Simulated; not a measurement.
Cells of relaxed bulk LiPb (Pm-3m, 22.87 Å³/atom, gap on the mesh 0.00 eV) whose upper half is shifted onto another sublattice; atoms and the cell's height are relaxed. Energies are the mean of the cell's two boundaries over the bulk on a matched mesh.

Computed with DFT PBE, scalar-relativistic, plane waves, PAW.

Cutoff 420 eV; k points 12×12×3 on the computed 12-atom cell (Γ-centred); Gaussian smearing, width 0.10 eV; no spin polarisation.

Start ((111), species swapped):

```xyz
12
Lattice="5.0574 0.0000 0.0000 -2.5287 4.3799 0.0000 0.0000 0.0000 12.3881" Properties=species:S:1:pos:R:3 pbc="T T T"
Li    0.0000    2.9199    1.0323
Li    5.0574    0.0000    3.0970
Li    2.5287    1.4600    5.1617
Pb    0.0000    0.0000    0.0000
Pb    2.5287    1.4600    2.0647
Pb    0.0000    2.9199    4.1294
Pb    0.0000    2.9199    7.2264
Pb    5.0574    0.0000    9.2911
Pb    2.5287    1.4600   11.3558
Li   -2.5287    4.3799    6.1941
Li    2.5287    1.4600    8.2587
Li    0.0000    2.9199   10.3234
```

Q: What does the relaxation give?

A: The free energy falls by 33 meV/atom.

```
boundary energy (mJ/m²)                  : 220
boundary energy on a denser mesh (mJ/m²) : 220
excess width (Å)                         : 0.34
gap on the mesh (eV)                     : 0
denser mesh                              : 21×21×6
```

Relaxed structure:
```yaml
crystal:
  lattice:
    - [5.05742, 0.00000, 0.00000]
    - [-2.52871, 4.37986, 0.00000]
    - [0.00000, 0.00000, 13.07309]
  atoms:
    - { symbol: Li, position: [0.33333, 0.66667, 0.09509] }
    - { symbol: Li, position: [0.00000, 0.00000, 0.25589] }
    - { symbol: Li, position: [0.66667, 0.33333, 0.41907] }
    - { symbol: Pb, position: [0.00000, 0.00000, 0.01586] }
    - { symbol: Pb, position: [0.66667, 0.33333, 0.17290] }
    - { symbol: Pb, position: [0.33333, 0.66667, 0.33729] }
    - { symbol: Pb, position: [0.33333, 0.66667, 0.57938] }
    - { symbol: Pb, position: [0.00000, 0.00000, 0.74377] }
    - { symbol: Pb, position: [0.66667, 0.33333, 0.90081] }
    - { symbol: Li, position: [0.00000, 0.00000, 0.49760] }
    - { symbol: Li, position: [0.66667, 0.33333, 0.66077] }
    - { symbol: Li, position: [0.33333, 0.66667, 0.82158] }
```

Spin-orbit coupling is left out, which matters for the bands of heavy elements.

Small energy differences in metals hang on the k mesh (about 10 mJ/m² or 1 to 2 meV/atom on the mesh of the relaxation).

It took 62 s on 2 threads of AMD EPYC 9R45 96-Core Processor (Zen 5), on a shared host, peak memory 1.1 GiB.